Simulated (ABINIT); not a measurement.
MnPd:

```
Pd Mn
1.0
     3.11013    0.00000    0.00000
     0.00000    3.11013    0.00000
     0.00000    0.00000    3.11013
Pd Mn
1 1
Direct
  0.50000 0.50000 0.50000
  0.00000 0.00000 0.00000
```

The cell comes from a database or a generator and needn't be the stable form of this composition.

Base run:

```yaml
Program: ABINIT 10.8.3 (patched build)
Functional: AM05
Potentials_or_basis: JTH PAW PBE v2.0
Cutoff: 844 eV
k_mesh: 7 × 7 × 7
Occupations: fermi-dirac, width 0.05 eV
Spin: collinear spin, ferromagnetic start
Starting_moments: "[0.0, 4.0] μB"
```

Its results: band gap on the k mesh none (metal or under the smearing width); pressure -5.3 GPa; net moment -4.53 μB per cell; site moments Pd -0.41; Mn -3.84 μB.

**Question.** After a change of settings the same cell gave: band gap on the k mesh none (metal or under the smearing width); pressure 8.9 GPa; net moment -4.47 μB per cell; site moments Pd -0.41; Mn -3.81 μB. Which change was it?
A. functional from AM05 to LDA
B. functional from AM05 to PBEsol
C. functional from AM05 to BLYP

**Answer.** C.

BLYP binds less tightly than AM05, so the same cell stands under more pressure.

Caveats: the PAW data sets were made with another functional, which shifts forces and pressure a little.

Wall times with 2 atoms in the input: LDA band structure, 3 min; PBEsol band structure, 3.6 min; AM05 band structure, 3.9 min; BLYP band structure, 4.1 min. They ran on one thread of Arm Neoverse V1. Launch command: `abinit run.abi > log 2>&1`. This isn't a like-for-like benchmark. The hosts were shared, so the times are rough.
